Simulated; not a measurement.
A run of the program:

input.yaml

```yaml
crystal:
  lattice:
    - [4.23063406, 0.0, 0.0]
    - [0.0, 4.83044563, 0.0]
    - [0.0, 0.0, 3.66443496]
  atoms:
    - { symbol: S, position: [0.5, 0.5, 0.65472022] }
    - { symbol: S, position: [0.0, 0.0, 0.34525177] }
    - { symbol: S, position: [0.5, 0.0, 0.55686382] }
    - { symbol: Mg, position: [0.0, 0.5, 0.10983519] }
hamiltonian:
  xc: pbesol
  pseudopotentials: { kind: paw }
kpoints:
  mp_grid: { grid: [6, 6, 7] }
scf:
  occupations: { method: fermi_dirac, width: 0.05 }
output:
  forces: true
  stress: true
  eigenvalues: true
```

Potentials or basis: built-in PAW.

Command:

```console
$ dft run input.yaml --threads 2 --pin off --max-ram 5632MiB --backend cpu --events-out ev --progress --plain --runs-dir out
```

Hardware: 2 threads of Arm Neoverse V2 (shared host).

**Question.** Estimate the wall time of this run.

**Answer.** It took 4.4 s on 2 threads of Arm Neoverse V2, on a shared host, peak memory 0.37 GiB. Counts: scf iterations 6, plane waves 1487, k points 64, bands 18.
